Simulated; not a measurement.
# What a change of settings does to a run on YbO

The cell is the one relaxed in the Materials Project (mp-1216), not relaxed further here; entries there can be hypothetical. The listed cell was then made from it by scaling, straining or moving an atom.

First run: DFT, LDA, all-electron LAPW, scalar-relativistic.

Command: `dft run input.yaml --threads 1 --pin off --max-ram 3072MiB --backend cpu --events-out ev --progress --plain --runs-dir out` The run took 58 s on 1 thread of Arm Neoverse V1, with other jobs on the host.

```yaml
crystal:
  lattice:
    - [0.0474906, 2.3982753, 2.3982753]
    - [2.3982753, 0.0474906, 2.3982753]
    - [2.3982753, 2.3982753, 0.0474906]
  atoms:
    - { symbol: Yb, position: [0.0, 0.0, 0.0] }
    - { symbol: O, position: [0.5, 0.5, 0.5] }
kpoints:
  mp_grid: { grid: [10, 10, 10] }
scf:
  occupations: { method: fermi_dirac, width: 0.01 }
hamiltonian:
  xc: lda
  pseudopotentials: { kind: all_electron, lapw: { basis_error: 0.0005 } }
output:
  forces: true
  stress: true
  eigenvalues: true
```

Result: converged; pressure -7.21 GPa; no gap on the k mesh; 13 SCF iterations.

Where the f shell is localised, expect the real compound to differ from this run without U.

Spin–orbit coupling is left out, though it moves levels of the heavy atoms by tenths of an eV or more.

A second input differs as follows:

```diff
@@ -1,7 +1,7 @@
 crystal:
   lattice:
-    - [0.0474906, 2.3982753, 2.3982753]
-    - [2.3982753, 0.0474906, 2.3982753]
-    - [2.3982753, 2.3982753, 0.0474906]
+    - [0.03799248, 1.91862024, 1.91862024]
+    - [1.91862024, 0.03799248, 1.91862024]
+    - [1.91862024, 1.91862024, 0.03799248]
   atoms:
     - { symbol: Yb, position: [0.0, 0.0, 0.0] }
@@ -11,4 +11,5 @@
 scf:
   occupations: { method: fermi_dirac, width: 0.01 }
+  max_iter: 60
 hamiltonian:
   xc: lda
```

What is wrong with it, and what does the program do?

The fault is a lattice far too small. The run converged; pressure 395.5 GPa; no gap on the k mesh; 11 SCF iterations. The numbers describe a strongly squeezed or stretched cell, not the crystal at ambient pressure. The log ends:
```
  atom   2  O      0.00000000     0.00000000     0.00000000
  max |Σ_I F_I| component: 3.05e-29 eV/Å
--- Stress (GPa, compression-positive) ---
      395.504138       0.307091       0.307091
        0.307091     395.504138       0.307091
        0.307091       0.307091     395.504138
  P = ⅓ Tr σ = 395.5041 GPa (3955.041 kbar)
--- Band table (eV; the first three rows and the last of 116) ---
  k-point 0: bands = ["-464.9507", "-418.8727", "-297.4388", "-297.4388", "-297.4388", "-137.7038", "-137.7038", "-137.6372", "-137.6372", "-137.6353", "-14.4809", "15.3918", "15.7217", "15.7217", "16.1599", "31.6994", "31.7017", "31.7017", "36.2577", "37.4845", "37.4845", "37.5116", "38.8149", "38.8149", "38.8300", "39.4541", "40.3012", "40.3012", "44.9168", "44.9168"]
  k-point 1: bands = ["-464.9507", "-418.8727", "-297.4388", "-297.4388", "-297.4388", "-137.7038", "-137.7038", "-137.6372", "-137.6371", "-137.6353", "-14.3832", "13.5015", "15.4108", "15.6823", "18.1788", "31.2568", "31.3066", "31.3459", "36.1756", "37.3172", "37.3593", "37.4903", "38.3268", "38.3711", "38.3996", "40.2337", "40.7513", "40.9857", "45.8791", "46.0638"]
  k-point 2: bands = ["-464.9507", "-418.8727", "-297.4388", "-297.4388", "-297.4388", "-137.7038", "-137.7038", "-137.6371", "-137.6371", "-137.6353", "-14.1187", "11.1972", "15.3614", "15.5829", "20.0453", "30.1326", "30.3489", "30.4786", "36.1273", "37.0674", "37.1178", "37.4967", "37.7892", "37.8205", "37.8517", "41.4693", "41.8958", "42.6509", "47.6652", "48.7046"]
  k-point 115: bands = ["-464.9507", "-418.8727", "-297.4388", "-297.4388", "-297.4388", "-137.7038", "-137.7038", "-137.6370", "-137.6370", "-137.6352", "-13.4756", "7.3876", "15.5267", "15.5267", "23.0226", "27.5150", "28.7177", "28.7177", "36.7557", "36.8003", "36.8003", "37.2549", "37.2549", "37.4401", "37.5314", "43.9131", "47.4297", "47.4297", "49.9098", "56.5293"]
```
